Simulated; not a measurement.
## Si under changes of volume

One of the cells (20.126 Å³/atom); the others are scaled copies at fixed shape and fractional positions:

```xyz
4
Lattice="3.8313 0.0000 0.0000 -1.9157 3.3180 0.0000 0.0000 0.0000 6.3326" Properties=species:S:1:pos:R:3 pbc="T T T"
Si    1.9157    1.1060    5.9336
Si    0.0000    2.2120    2.7673
Si    1.9157    1.1060    3.5653
Si    0.0000    2.2120    0.3990
```

This isn't the form of Si at room conditions, which is diamond.

* Program: an electronic-structure code
* Functional: PBE
* Potentials or basis: built-in PAW
* Cutoff: 420 eV (not typed: the program's choice for these potentials)
* k mesh: 8 × 8 × 4
* Occupations: fermi-dirac, width 0.05 eV
* Spin: no spin polarisation

```tsv
volume (Å³/atom)	energy over the lowest point (meV/atom)	pressure (GPa)	gap on the mesh (eV)	largest force (eV/Å)
18.918	36.08	8.1	0.27	0.019
19.321	18.80	5.7	0.32	0.010
19.723	7.41	3.4	0.37	0.001
20.126	1.32	1.4	0.42	0.007
20.528	0.00	-0.4	0.46	0.015
20.931	2.99	-2.0	0.50	0.022
21.333	?	?	?	?
```

Problem. What does the run at 21.333 Å³/atom give?

Solution. Energy over the lowest point 9.85 meV/atom; pressure -3.5 GPa; gap on the mesh 0.53 eV; largest force 0.028 eV/Å.

Worked out: A Birch-Murnaghan fit of order 3 (a polynomial in V^(-2/3)) to the other rows has its minimum at 20.44 Å³/atom with B0 = V·E''(V) = 89 GPa and B' = 4.2 at fixed shape and positions, which overstates the stiffness. It gives 9.86 meV/atom at 21.333 Å³/atom, against the run's 9.85, and -dE/dV = -3.5 GPa, against -3.5. A straight line through the other rows of the gap, of slope 2.29 eV per unit of ln V, extrapolates to 0.55 eV, against the run's 0.53.

Energies are extrapolated to zero smearing.

A mesh can miss the band edges.

Time and hardware: 7 timed runs behind this (PBE single point; inputs of 4 atoms) needed 1.4 to 5.2 s of wall time each (median 1.7 s), on 2 threads of Intel Xeon at 2.7 GHz. Launch command: `dft run input.yaml --threads 2 --pin off --max-ram 5120MiB --backend cpu --events-out ev --progress --plain --runs-dir out`. The hosts were shared, so the times are rough. The program was a development build.
